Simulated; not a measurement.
A run of the program is set up as follows.

File input.yaml:

```yaml
crystal:
  lattice:
    - [3.6613, 0.0, 0.0]
    - [-1.83065, 3.1707788109, 0.0]
    - [0.0, 0.0, 5.3562]
  atoms:
    - { symbol: Se, position: [0.6666666667, 0.3333333333, 0.75] }
    - { symbol: Se, position: [0.3333333333, 0.6666666667, 0.25] }
    - { symbol: Ni, position: [0.0, 0.0, 0.5], spin: 1.0 }
    - { symbol: Ni, position: [0.0, 0.0, 0.0], spin: 1.0 }
hamiltonian:
  xc: pbe
  pseudopotentials: { kind: paw }
magnetization:
  spin_polarized: true
kpoints:
  mp_grid: { grid: [8, 8, 5] }
scf:
  occupations: { method: gaussian, width: 0.015 }
output:
  forces: true
  stress: true
  eigenvalues: true
```

Potentials or basis: built-in PAW.

The run is started by

```sh
$ dft run input.yaml --threads 2 --pin off --max-ram 5632MiB --backend cpu --events-out ev --progress --plain --runs-dir out
```

(1) What does it give for the net moment?

(2) Predict the absolute moment.

(3) Predict the band gap on the k mesh.

Answers

(1) 0.00 μB per cell.

(2) 0.00 μB per cell.

(3) none (metal or under the smearing width).

Caveat: the starting moments weren't kept.

A run of the PBE single point behind this (4 atoms in its input) took 53 s of wall time on 2 threads of Arm Neoverse V1, with a peak memory of 0.82 GiB. The host was shared, and the program was a development build.
